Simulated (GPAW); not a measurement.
# KCl (Sylvite) (Fm-3m) in GPAW: further runs, part 2 of 2

GPAW 26.7.0. The steps go on from the part before.

## (3) Relaxation of cell and atoms, PBEsol+D3

run.py

```python
from ase import Atoms
from ase.calculators.mixing import SumCalculator
from ase.filters import FrechetCellFilter
from ase.io import write
from ase.optimize import BFGS
from dftd3.ase import DFTD3
from gpaw import GPAW, PW, setup_paths

setup_paths.insert(0, '.')

atoms = Atoms(['K', 'Cl'],
              cell=[[0.0, 3.14647, 3.14647],
                    [3.14647, 0.0, 3.14647],
                    [3.14647, 3.14647, 0.0]],
              scaled_positions=[[0.0, 0.0, 0.0],
                                [0.5, 0.5, 0.5]],
              pbc=True)

calc = GPAW(mode=PW(600),
            xc='PBEsol',
            kpts={'size': (7, 7, 7), 'gamma': True},
            occupations={'name': 'fermi-dirac', 'width': 0.05},
            nbands=16,
            convergence={'density': 1e-05, 'forces': 0.0001},
            maxiter=150,
            txt='gpaw.txt')
atoms.calc = SumCalculator([calc, DFTD3(method='pbesol', damping='d3zero')])
opt = BFGS(FrechetCellFilter(atoms), trajectory='relax.traj', logfile='-')
done = opt.run(fmax=0.02, steps=60)
calc.write('gs.gpw')
write('result.traj', atoms)
print('Converged:', done)
print('Cell:', atoms.cell.cellpar().round(4))
print('Volume:', round(atoms.get_volume(), 4))
print(atoms.get_scaled_positions().round(5))
```

Potentials or basis: PAW data sets generated in the run's folder for this functional, pw.

Command:

```bash
gpaw-setup -f PBEsol Cl K
OMP_NUM_THREADS=1 python run.py
```

gpaw.txt:

```text
__  _  _
 | _ |_)|_||  |
 |__||  | ||/\| - 26.7.0

Input parameters:
  mode=PW(ecut=600.0),
  convergence={'density': 1e-05, 'forces': 0.0001},
  kpts=MonkhorstPack(size=(7, 7, 7), gamma=True),
  maxiter=150,
  nbands=16,
  occupations=Occupations(name='fermi-dirac', width=0.05),
  xc=XC(name='PBEsol')

Diagonalizing LCAO Hamiltonian
Converting LCAO to pw mode

                 Cl

       K

Atoms  # Å, Bohr magnetons
|   | symbol |        x |        y |        z |    initial magnetic moments |
|---|--------|----------|----------|----------|-----------------------------|
| 0 |      K | 0.000000 | 0.000000 | 0.000000 | ( 0.0000,  0.0000,  0.0000) |
| 1 |     Cl | 3.146470 | 3.146470 | 3.146470 | ( 0.0000,  0.0000,  0.0000) |

Unit cell  # Å
| periodic |        x |        y |        z |  lengths |    angles |
|----------|----------|----------|----------|----------|-----------|
|      yes | 0.000000 | 3.146470 | 3.146470 | 4.449781 | 60.000000 |
|      yes | 3.146470 | 0.000000 | 3.146470 | 4.449781 | 60.000000 |
|      yes | 3.146470 | 3.146470 | 0.000000 | 4.449781 | 60.000000 |

Number of symmetries: 48
Symmetry operations  # r_c * U_cc + t_c -> r_c
|    | kind |            matrix            |
|----|------|------------------------------|
|  0 |  σ   |  1, 0, 0,  1, 0,-1,  1,-1, 0 |
|  1 |  C2  |  1, 0, 0,  1,-1, 0,  1, 0,-1 |
|  2 |  E   |  1, 0, 0,  0, 1, 0,  0, 0, 1 |
|  3 |  σ   |  1, 0, 0,  0, 0, 1,  0, 1, 0 |
|  4 |  C4  |  1, 0,-1,  1, 0, 0,  1,-1, 0 |
|  5 |  S6  |  1, 0,-1,  1,-1, 0,  1, 0, 0 |
|  6 |  σ   |  1, 0,-1,  0, 1,-1,  0, 0,-1 |
|  7 |  C3  |  1, 0,-1,  0, 0,-1,  0, 1,-1 |
|  8 |  S6  |  1,-1, 0,  1, 0, 0,  1, 0,-1 |
|  9 |  C4  |  1,-1, 0,  1, 0,-1,  1, 0, 0 |
| 10 |  C3  |  1,-1, 0,  0,-1, 1,  0,-1, 0 |
| 11 |  σ   |  1,-1, 0,  0,-1, 0,  0,-1, 1 |
| 12 |  σ   |  0, 1, 0,  1, 0, 0,  0, 0, 1 |
| 13 |  C4  |  0, 1, 0,  0, 1,-1, -1, 1, 0 |
| 14 |  C3  |  0, 1, 0,  0, 0, 1,  1, 0, 0 |
| 15 |  S6  |  0, 1, 0, -1, 1, 0,  0, 1,-1 |
| 16 |  C2  |  0, 1,-1,  1, 0,-1,  0, 0,-1 |
| 17 |  σ   |  0, 1,-1,  0, 1, 0, -1, 1, 0 |
| 18 |  S4  |  0, 1,-1,  0, 0,-1,  1, 0,-1 |
| 19 |  C4  |  0, 1,-1, -1, 1, 0,  0, 1, 0 |
| 20 |  C3  |  0, 0, 1,  1, 0, 0,  0, 1, 0 |
| 21 |  σ   |  0, 0, 1,  0, 1, 0,  1, 0, 0 |
[... 194 lines left out ...]
|          0 |       -27.415 |     2.000 |
|          1 |       -12.484 |     2.000 |
|          2 |       -10.976 |     2.000 |
|          3 |       -10.976 |     2.000 |
|          4 |       -10.976 |     2.000 |
|          5 |        -0.395 |     2.000 |
[... 8 lines left out ...]
|         14 |        12.350 |     0.000 |
|         15 |        15.711 |     0.000 |

Gap: 5.029 eV
Transition (v -> c):
  (s=0, k=0, n=7, [0.00, 0.00, 0.00]) -> (s=0, k=0, n=8, [0.00, 0.00, 0.00])
No difference between direct/indirect transitions

Stress tensor  # eV/Ang^3
|         x |         y |         z |
|-----------|-----------|-----------|
|  0.003011 | -0.000000 | -0.000000 |
| -0.000000 |  0.003011 |  0.000000 |
| -0.000000 |  0.000000 |  0.003011 |

Forces  # eV/Ang
|        x |        y |       z |
|----------|----------|---------|
| -0.00000 |  0.00000 | 0.00000 |  # K    0
|  0.00000 | -0.00000 | 0.00000 |  # Cl   1

Interpolating wave functions to new cell

                 Cl

       K

Atoms  # Å, Bohr magnetons
|   | symbol |         x |        y |         z |    initial magnetic moments |
|---|--------|-----------|----------|-----------|-----------------------------|
| 0 |      K | -0.000000 | 0.000000 | -0.000000 | ( 0.0000,  0.0000,  0.0000) |
| 1 |     Cl |  3.144485 | 3.144485 |  3.144485 | ( 0.0000,  0.0000,  0.0000) |

Unit cell  # Å
| periodic |         x |         y |         z |  lengths |    angles |
|----------|-----------|-----------|-----------|----------|-----------|
|      yes | -0.000000 |  3.144485 |  3.144485 | 4.446973 | 60.000000 |
|      yes |  3.144485 | -0.000000 |  3.144485 | 4.446973 | 60.000000 |
|      yes |  3.144485 |  3.144485 | -0.000000 | 4.446973 | 60.000000 |

Number of symmetries: 48
Symmetry operations  # r_c * U_cc + t_c -> r_c
|    | kind |            matrix            |
|----|------|------------------------------|
|  0 |  σ   |  1, 0, 0,  1, 0,-1,  1,-1, 0 |
|  1 |  C2  |  1, 0, 0,  1,-1, 0,  1, 0,-1 |
|  2 |  E   |  1, 0, 0,  0, 1, 0,  0, 0, 1 |
|  3 |  σ   |  1, 0, 0,  0, 0, 1,  0, 1, 0 |
|  4 |  C4  |  1, 0,-1,  1, 0, 0,  1,-1, 0 |
|  5 |  S6  |  1, 0,-1,  1,-1, 0,  1, 0, 0 |
|  6 |  σ   |  1, 0,-1,  0, 1,-1,  0, 0,-1 |
|  7 |  C3  |  1, 0,-1,  0, 0,-1,  0, 1,-1 |
|  8 |  S6  |  1,-1, 0,  1, 0, 0,  1, 0,-1 |
|  9 |  C4  |  1,-1, 0,  1, 0,-1,  1, 0, 0 |
| 10 |  C3  |  1,-1, 0,  0,-1, 1,  0,-1, 0 |
| 11 |  σ   |  1,-1, 0,  0,-1, 0,  0,-1, 1 |
| 12 |  σ   |  0, 1, 0,  1, 0, 0,  0, 0, 1 |
| 13 |  C4  |  0, 1, 0,  0, 1,-1, -1, 1, 0 |
| 14 |  C3  |  0, 1, 0,  0, 0, 1,  1, 0, 0 |
| 15 |  S6  |  0, 1, 0, -1, 1, 0,  0, 1,-1 |
| 16 |  C2  |  0, 1,-1,  1, 0,-1,  0, 0,-1 |
| 17 |  σ   |  0, 1,-1,  0, 1, 0, -1, 1, 0 |
| 18 |  S4  |  0, 1,-1,  0, 0,-1,  1, 0,-1 |
| 19 |  C4  |  0, 1,-1, -1, 1, 0,  0, 1, 0 |
| 20 |  C3  |  0, 0, 1,  1, 0, 0,  0, 1, 0 |
| 21 |  σ   |  0, 0, 1,  0, 1, 0,  1, 0, 0 |
[... 192 lines left out ...]
|          0 |       -27.400 |     2.000 |
|          1 |       -12.475 |     2.000 |
|          2 |       -10.961 |     2.000 |
|          3 |       -10.961 |     2.000 |
|          4 |       -10.961 |     2.000 |
|          5 |        -0.384 |     2.000 |
[... 8 lines left out ...]
|         14 |        12.367 |     0.000 |
|         15 |        15.580 |     0.000 |

Gap: 5.035 eV
Transition (v -> c):
  (s=0, k=0, n=7, [0.00, 0.00, 0.00]) -> (s=0, k=0, n=8, [0.00, 0.00, 0.00])
No difference between direct/indirect transitions

Stress tensor  # eV/Ang^3
|        x |        y |        z |
|----------|----------|----------|
| 0.002821 | 0.000000 | 0.000000 |
| 0.000000 | 0.002821 | 0.000000 |
| 0.000000 | 0.000000 | 0.002821 |

Forces  # eV/Ang
|       x |       y |        z |
|---------|---------|----------|
| 0.00000 | 0.00000 |  0.00000 |  # K    0
| 0.00000 | 0.00000 | -0.00000 |  # Cl   1

Interpolating wave functions to new cell

                Cl

       K

Atoms  # Å, Bohr magnetons
|   | symbol |         x |        y |        z |    initial magnetic moments |
|---|--------|-----------|----------|----------|-----------------------------|
| 0 |      K | -0.000000 | 0.000000 | 0.000000 | ( 0.0000,  0.0000,  0.0000) |
| 1 |     Cl |  3.115896 | 3.115896 | 3.115896 | ( 0.0000,  0.0000,  0.0000) |

Unit cell  # Å
| periodic |         x |         y |         z |  lengths |    angles |
|----------|-----------|-----------|-----------|----------|-----------|
|      yes | -0.000000 |  3.115896 |  3.115896 | 4.406542 | 60.000000 |
|      yes |  3.115896 | -0.000000 |  3.115896 | 4.406542 | 60.000000 |
|      yes |  3.115896 |  3.115896 | -0.000000 | 4.406542 | 60.000000 |

Number of symmetries: 48
Symmetry operations  # r_c * U_cc + t_c -> r_c
|    | kind |            matrix            |
|----|------|------------------------------|
|  0 |  σ   |  1, 0, 0,  1, 0,-1,  1,-1, 0 |
|  1 |  C2  |  1, 0, 0,  1,-1, 0,  1, 0,-1 |
|  2 |  E   |  1, 0, 0,  0, 1, 0,  0, 0, 1 |
|  3 |  σ   |  1, 0, 0,  0, 0, 1,  0, 1, 0 |
|  4 |  C4  |  1, 0,-1,  1, 0, 0,  1,-1, 0 |
|  5 |  S6  |  1, 0,-1,  1,-1, 0,  1, 0, 0 |
|  6 |  σ   |  1, 0,-1,  0, 1,-1,  0, 0,-1 |
|  7 |  C3  |  1, 0,-1,  0, 0,-1,  0, 1,-1 |
|  8 |  S6  |  1,-1, 0,  1, 0, 0,  1, 0,-1 |
|  9 |  C4  |  1,-1, 0,  1, 0,-1,  1, 0, 0 |
| 10 |  C3  |  1,-1, 0,  0,-1, 1,  0,-1, 0 |
| 11 |  σ   |  1,-1, 0,  0,-1, 0,  0,-1, 1 |
| 12 |  σ   |  0, 1, 0,  1, 0, 0,  0, 0, 1 |
| 13 |  C4  |  0, 1, 0,  0, 1,-1, -1, 1, 0 |
| 14 |  C3  |  0, 1, 0,  0, 0, 1,  1, 0, 0 |
| 15 |  S6  |  0, 1, 0, -1, 1, 0,  0, 1,-1 |
| 16 |  C2  |  0, 1,-1,  1, 0,-1,  0, 0,-1 |
| 17 |  σ   |  0, 1,-1,  0, 1, 0, -1, 1, 0 |
| 18 |  S4  |  0, 1,-1,  0, 0,-1,  1, 0,-1 |
| 19 |  C4  |  0, 1,-1, -1, 1, 0,  0, 1, 0 |
| 20 |  C3  |  0, 0, 1,  1, 0, 0,  0, 1, 0 |
| 21 |  σ   |  0, 0, 1,  0, 1, 0,  1, 0, 0 |
[... 193 lines left out ...]
|          0 |       -27.183 |     2.000 |
|          1 |       -12.355 |     2.000 |
|          2 |       -10.744 |     2.000 |
|          3 |       -10.744 |     2.000 |
|          4 |       -10.744 |     2.000 |
|          5 |        -0.232 |     2.000 |
[... 8 lines left out ...]
|         14 |        12.607 |     0.000 |
|         15 |        15.904 |     0.000 |

Gap: 5.124 eV
Transition (v -> c):
  (s=0, k=0, n=7, [0.00, 0.00, 0.00]) -> (s=0, k=0, n=8, [0.00, 0.00, 0.00])
No difference between direct/indirect transitions

Stress tensor  # eV/Ang^3
|         x |         y |         z |
|-----------|-----------|-----------|
| -0.000203 | -0.000000 |  0.000000 |
| -0.000000 | -0.000203 |  0.000000 |
|  0.000000 |  0.000000 | -0.000203 |

Forces  # eV/Ang
|       x |       y |        z |
|---------|---------|----------|
| 0.00000 | 0.00000 |  0.00000 |  # K    0
| 0.00000 | 0.00000 | -0.00000 |  # Cl   1

# Writing to gs.gpw (mode='')
```

Results:

```yaml
Free_energy: -7.4957 eV
Relaxed_volume: 30.25 Å³/atom
Relaxed_cell: a = 4.407 Å, b = 4.407 Å, c = 4.407 Å, α = 60.00°, β = 60.00°, γ = 60.00°
Space_group_after_relaxing_to_0.05_Å: Fm-3m (No. 225)
Energy_gained_by_relaxing: 1.0 meV/atom
Ionic_steps: 3
Pressure_after_relaxing: 0.0 GPa
Band_gap_on_the_k_mesh: 5.12 eV, direct
Dispersion_energy_per_atom: -0.152 eV
```

The path:
| step | energy change (eV) | largest force (eV/Å) | pressure (GPa) | volume (Å³) |
| --- | --- | --- | --- | --- |
| 1 | 0.0000 | 0.0000 | -0.45 | 62.30 |
| 2 | -0.0002 | 0.0000 | -0.43 | 62.18 |
| 3 | -0.0019 | 0.0000 | 0.03 | 60.50 |

Final structure:
```cif
data_structure
_symmetry_space_group_name_H-M 'P 1'
_symmetry_Int_Tables_number 1
_cell_length_a 4.4065
_cell_length_b 4.4065
_cell_length_c 4.4065
_cell_angle_alpha 60.000
_cell_angle_beta 60.000
_cell_angle_gamma 60.000
_cell_volume 60.50
loop_
_atom_site_label
_atom_site_type_symbol
_atom_site_fract_x
_atom_site_fract_y
_atom_site_fract_z
_atom_site_occupancy
K1 K 0.00000 0.00000 0.00000 1
Cl1 Cl 0.50000 0.50000 0.50000 1
```

Levels at points of the mesh, in eV from the valence-band top:
```csv
k point,band 5,band 6,band 7,band 8,band 9,band 10,band 11,band 12
"(0.00, 0.00, 0.00)",-10.51,0.00,0.00,0.00,5.12,8.28,8.28,8.28
```

Caveat: the real-space grid changes only in steps as the cell moves; an odd mesh through Γ misses points on the zone boundary, where band edges often lie.

## (4) Relaxation of cell and atoms, PBEsol+D3(BJ)

run.py, as its differences from that of step 3:

```diff
@@ -26,3 +26,3 @@
             txt='gpaw.txt')
-atoms.calc = SumCalculator([calc, DFTD3(method='pbesol', damping='d3zero')])
+atoms.calc = SumCalculator([calc, DFTD3(method='pbesol', damping='d3bj')])
 opt = BFGS(FrechetCellFilter(atoms), trajectory='relax.traj', logfile='-')
```

Potentials or basis: PAW data sets generated in the run's folder for this functional, pw.

Command:

```bash
gpaw-setup -f PBEsol Cl K
OMP_NUM_THREADS=1 python run.py
```

gpaw.txt:

```text
__  _  _
 | _ |_)|_||  |
 |__||  | ||/\| - 26.7.0

Input parameters:
  mode=PW(ecut=600.0),
  convergence={'density': 1e-05, 'forces': 0.0001},
  kpts=MonkhorstPack(size=(7, 7, 7), gamma=True),
  maxiter=150,
  nbands=16,
  occupations=Occupations(name='fermi-dirac', width=0.05),
  xc=XC(name='PBEsol')

Diagonalizing LCAO Hamiltonian
Converting LCAO to pw mode

                 Cl

       K

Atoms  # Å, Bohr magnetons
|   | symbol |        x |        y |        z |    initial magnetic moments |
|---|--------|----------|----------|----------|-----------------------------|
| 0 |      K | 0.000000 | 0.000000 | 0.000000 | ( 0.0000,  0.0000,  0.0000) |
| 1 |     Cl | 3.146470 | 3.146470 | 3.146470 | ( 0.0000,  0.0000,  0.0000) |

Unit cell  # Å
| periodic |        x |        y |        z |  lengths |    angles |
|----------|----------|----------|----------|----------|-----------|
|      yes | 0.000000 | 3.146470 | 3.146470 | 4.449781 | 60.000000 |
|      yes | 3.146470 | 0.000000 | 3.146470 | 4.449781 | 60.000000 |
|      yes | 3.146470 | 3.146470 | 0.000000 | 4.449781 | 60.000000 |

Number of symmetries: 48
Symmetry operations  # r_c * U_cc + t_c -> r_c
|    | kind |            matrix            |
|----|------|------------------------------|
|  0 |  σ   |  1, 0, 0,  1, 0,-1,  1,-1, 0 |
|  1 |  C2  |  1, 0, 0,  1,-1, 0,  1, 0,-1 |
|  2 |  E   |  1, 0, 0,  0, 1, 0,  0, 0, 1 |
|  3 |  σ   |  1, 0, 0,  0, 0, 1,  0, 1, 0 |
|  4 |  C4  |  1, 0,-1,  1, 0, 0,  1,-1, 0 |
|  5 |  S6  |  1, 0,-1,  1,-1, 0,  1, 0, 0 |
|  6 |  σ   |  1, 0,-1,  0, 1,-1,  0, 0,-1 |
|  7 |  C3  |  1, 0,-1,  0, 0,-1,  0, 1,-1 |
|  8 |  S6  |  1,-1, 0,  1, 0, 0,  1, 0,-1 |
[... 172 lines left out ...]
SCF iterations
|iter     | |      energy | eigst |  dens |force |
|---------|-|-------------|-------|-------|------|
|iter:   1| |   -7.358373 | -0.23 |       |      |
|iter:   2| |   -7.324969 | -2.40 | -1.31 |      |
|iter:   3| |   -7.183644 | -1.94 | -1.35 |      |
|iter:   4| |   -7.186753 | -3.21 | -1.71 |      |
|iter:   5| |   -7.189076c| -4.16 | -2.10 |      |
|iter:   6| |   -7.189283c| -5.36 | -2.78 |      |
|iter:   7| |   -7.189297c| -6.57 | -3.47 |      |
|iter:   8| |   -7.189298c| -7.43c| -4.02 |      |
|iter:   9| |   -7.189298c| -8.20c| -5.02c|      |
|iter:  10| |   -7.189298c| -8.66c| -5.42c|-22.49c|

Converged in 10 steps
[... 357 lines left out ...]
|  7 |  C3  |  1, 0,-1,  0, 0,-1,  0, 1,-1 |
|  8 |  S6  |  1,-1, 0,  1, 0, 0,  1, 0,-1 |
[... 172 lines left out ...]
SCF iterations
|iter     | |      energy | eigst |  dens |force |
|---------|-|-------------|-------|-------|------|
|iter:   1| |   -7.916656 | -0.16 |       |      |
|iter:   2| |   -7.781828 | -2.57 | -1.03 |      |
|iter:   3| |   -7.170446 | -1.31 | -1.07 |      |
|iter:   4| |   -7.171171 | -2.93 | -2.10 |      |
|iter:   5| |   -7.172742c| -4.42 | -2.49 |      |
|iter:   6| |   -7.173011c| -4.82 | -2.85 |      |
|iter:   7| |   -7.173010c| -6.62 | -4.15 |      |
|iter:   8| |   -7.173010c| -8.16c| -4.54 |      |
|iter:   9| |   -7.173010c| -8.60c| -5.49c|      |
|iter:  10| |   -7.173010c| -9.31c| -6.08c|-23.09c|

Converged in 10 steps
Energy contributions relative to reference atoms: (reference = -28896.529748)
[... 36 lines left out ...]
Gap: 5.345 eV
Transition (v -> c):
  (s=0, k=0, n=7, [0.00, 0.00, 0.00]) -> (s=0, k=0, n=8, [0.00, 0.00, 0.00])
No difference between direct/indirect transitions

Stress tensor  # eV/Ang^3
|         x |         y |         z |
|-----------|-----------|-----------|
| -0.009155 |  0.000000 |  0.000000 |
|  0.000000 | -0.009155 | -0.000000 |
|  0.000000 | -0.000000 | -0.009155 |

Forces  # eV/Ang
|       x |        y |       z |
|---------|----------|---------|
| 0.00000 |  0.00000 | 0.00000 |  # K    0
| 0.00000 | -0.00000 | 0.00000 |  # Cl   1

Interpolating wave functions to new cell

                Cl

       K

Atoms  # Å, Bohr magnetons
|   | symbol |        x |        y |         z |    initial magnetic moments |
|---|--------|----------|----------|-----------|-----------------------------|
| 0 |      K | 0.000000 | 0.000000 | -0.000000 | ( 0.0000,  0.0000,  0.0000) |
| 1 |     Cl | 3.062069 | 3.062069 |  3.062069 | ( 0.0000,  0.0000,  0.0000) |

Unit cell  # Å
| periodic |        x |        y |        z |  lengths |    angles |
|----------|----------|----------|----------|----------|-----------|
|      yes | 0.000000 | 3.062069 | 3.062069 | 4.330419 | 60.000000 |
|      yes | 3.062069 | 0.000000 | 3.062069 | 4.330419 | 60.000000 |
|      yes | 3.062069 | 3.062069 | 0.000000 | 4.330419 | 60.000000 |

Number of symmetries: 48
Symmetry operations  # r_c * U_cc + t_c -> r_c
|    | kind |            matrix            |
|----|------|------------------------------|
|  0 |  σ   |  1, 0, 0,  1, 0,-1,  1,-1, 0 |
|  1 |  C2  |  1, 0, 0,  1,-1, 0,  1, 0,-1 |
|  2 |  E   |  1, 0, 0,  0, 1, 0,  0, 0, 1 |
|  3 |  σ   |  1, 0, 0,  0, 0, 1,  0, 1, 0 |
|  4 |  C4  |  1, 0,-1,  1, 0, 0,  1,-1, 0 |
|  5 |  S6  |  1, 0,-1,  1,-1, 0,  1, 0, 0 |
|  6 |  σ   |  1, 0,-1,  0, 1,-1,  0, 0,-1 |
|  7 |  C3  |  1, 0,-1,  0, 0,-1,  0, 1,-1 |
|  8 |  S6  |  1,-1, 0,  1, 0, 0,  1, 0,-1 |
[... 222 lines left out ...]
Gap: 5.301 eV
Transition (v -> c):
  (s=0, k=0, n=7, [0.00, 0.00, 0.00]) -> (s=0, k=0, n=8, [0.00, 0.00, 0.00])
No difference between direct/indirect transitions

Stress tensor  # eV/Ang^3
|         x |         y |         z |
|-----------|-----------|-----------|
| -0.007217 |  0.000000 | -0.000000 |
|  0.000000 | -0.007217 | -0.000000 |
| -0.000000 | -0.000000 | -0.007217 |

Forces  # eV/Ang
|        x |       y |       z |
|----------|---------|---------|
| -0.00000 | 0.00000 | 0.00000 |  # K    0
| -0.00000 | 0.00000 | 0.00000 |  # Cl   1

# Writing to gs.gpw (mode='')
```

stdout:

```text
Step          Energy          fmax
BFGS:    0       -7.563434        0.288415
BFGS:    1       -7.566709        0.269446
BFGS:    2       -7.585688        0.044299
BFGS:    3       -7.586470        0.005284
Converged: True
Cell: [ 4.3304  4.3304  4.3304 60.     60.     60.    ]
Volume: 57.4215
[[0.  0.  0. ]
 [0.5 0.5 0.5]]
```

Results:

```yaml
Free_energy: -7.5865 eV
Relaxed_volume: 28.71 Å³/atom
Relaxed_cell: a = 4.330 Å, b = 4.330 Å, c = 4.330 Å, α = 60.00°, β = 60.00°, γ = 60.00°
Space_group_after_relaxing_to_0.05_Å: Fm-3m (No. 225)
Energy_gained_by_relaxing: 11.5 meV/atom
Ionic_steps: 4
Pressure_after_relaxing: 0.0 GPa
Band_gap_on_the_k_mesh: 5.30 eV, direct
Dispersion_energy_per_atom: -0.204 eV
```

Step by step:
```
step  energy change (eV)  largest force (eV/Å)  pressure (GPa)  volume (Å³)
   1              0.0000                0.0000           -1.48        62.30
   2             -0.0033                0.0000           -1.39        61.92
   3             -0.0223                0.0000            0.25        56.71
   4             -0.0230                0.0000           -0.03        57.42
```

Final structure:
```
CELL_PARAMETERS angstrom
0.00000 3.06207 3.06207
3.06207 0.00000 3.06207
3.06207 3.06207 0.00000
ATOMIC_POSITIONS crystal
K 0.00000 0.00000 0.00000
Cl 0.50000 0.50000 0.50000
```

Levels at points of the mesh, in eV from the valence-band top:
| k point | band 4 | band 5 | band 6 | band 7 | band 8 | band 9 | band 10 | band 11 | band 12 |
| --- | --- | --- | --- | --- | --- | --- | --- | --- | --- |
| (0.00, 0.00, 0.00) | -10.39 | -10.39 | 0.00 | 0.00 | 0.00 | 5.30 | 8.29 | 8.29 | 8.29 |

Caveat: the real-space grid changes only in steps as the cell moves. PBEsol gaps usually lie below the measured ones, often by a third to a half.

## (5) Summary

| level | gap on the mesh (eV) | pressure (GPa) | relaxed volume (Å³/atom) |
| --- | --- | --- | --- |
| PBEsol | 5.12 | 0.0 | 30.26 |
| PBEsol+D3 | 5.12 | 0.0 | 30.25 |
| PBEsol+D3(BJ) | 5.30 | 0.0 | 28.71 |

Alike in all rows: task relaxation of cell and atoms; potentials or basis PAW data sets generated in the run's folder for this functional, pw; no spin polarisation; cell relaxed; k mesh 7 × 7 × 7; cutoff (eV) 600; smearing fermi-dirac 0.05 eV.

Caveats: the real-space grid changes only in steps as the cell moves; an odd mesh through Γ misses points on the zone boundary, where band edges often lie (some runs).

Absolute energies hang on the potentials; compare differences alone.
